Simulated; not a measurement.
Crystal: MnSe.

```xyz
2
Lattice="0.0000 2.7343 2.7343 2.7343 0.0000 2.7343 2.7343 2.7343 0.0000" Properties=species:S:1:pos:R:3 pbc="T T T"
Se    2.7343    2.7343    2.7343
Mn    0.0000    0.0000    0.0000
```

The cell is a database's computed one.

Base run:

| Quantity | Value |
| --- | --- |
| Program | unnamed code |
| Functional | PBEsol |
| Potentials or basis | all-electron LAPW, scalar-relativistic |
| Cutoff | 232 eV |
| Density cutoff | 927 eV |
| Basis error allowed | 0.001 eV/atom |
| k mesh | 8 × 8 × 8 |
| Occupations | fermi-dirac, width 0.05 eV |
| Spin | collinear spin, ferromagnetic start |
| Starting moments | [0.0, 4.0] μB |

Its results: pressure -6.2 GPa; net moment 4.69 μB per cell; site moments Se +0.12; Mn +4.40 μB.

Q: The run is repeated on the same cell with these changes: functional from PBEsol to r2SCAN. What comes out?

A: Pressure 0.0 GPa; net moment 4.99 μB per cell; site moments Se +0.16; Mn +4.66 μB.

Caveats: a cell with one magnetic atom can't hold antiferromagnetic order, which such compounds often take.

Not every run made on this cell is shown here.

Wall time of the runs with 2 atoms in the input: PBEsol band structure, 6.4 s on 2 threads of Intel Xeon 6975P-C (Granite Rapids); r2SCAN band structure, 26 s on 2 threads of Arm Neoverse V2. The times give a sense of scale, and aren't a controlled comparison. The hosts were shared, so the times are rough. The program was a development build.
